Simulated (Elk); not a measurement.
Structure from Materials Project entry mp-1525 (possibly hypothetical), not relaxed further.

A run on CeTe: DFT, PBE, all-electron APW+lo, Dirac cores, scalar-relativistic bands (Elk 11.2.3 with local patches). The input:

```
tasks
  0
  110
  115
  15

xctype
  20

rgkmax
  8.0

gmaxvr
  16.0

lmaxapw
  10

lmaxo
  7

lmaxi
  3

nrmtscf
  2.0

nempty
  8

epspot
  1e-06

epsengy
  1e-05

maxscl
  120

hmaxvr
  6.0

lradstp
  4

swidth
  0.001

reducebf
  0.5

spinpol
  .true.

tforce
  .true.

ptnucl
  .false.

sppath
  './'

avec
  0.00000000000 6.07191034288 6.07191034288
  6.07191034288 0.00000000000 6.07191034288
  6.07191034288 6.07191034288 0.00000000000

atoms
  2
  'Ce.in'
  1
  0.000000000000 0.000000000000 0.000000000000   0.000 0.000 -0.500
  'Te.in'
  1
  0.500000000000 0.500000000000 0.500000000000   0.000 0.000 0.000

ngridk
  9 9 9
```

Sphere radii set in the species files: Te 2.60, Ce 2.80 bohr.

Total energy and RMS change of the potential by loop (first and last loops):

```csv
loop,E (Ha),RMS ΔV (Ha)
1,-15662.024695,–
2,-15655.885839,4.43e+01
3,-15678.778662,2.24e+01
4,-15645.198467,7.88e+00
5,-15681.487297,2.76e+00
113,-15661.982573,7.80e-04
114,-15661.982664,7.52e-04
115,-15661.982594,8.28e-04
116,-15661.982515,6.47e-04
117,-15661.982737,7.51e-04
118,-15661.982588,8.01e-04
119,-15661.982511,9.52e-04
120,-15661.982561,–
```

Question: Is the run sound, and if not, why?

Answer: No. The loop stopped after 120 iterations without meeting its targets.

Cost: the Elk run behind this (2 atoms in its input) lasted 14 min of wall time on one thread (processor not recorded).
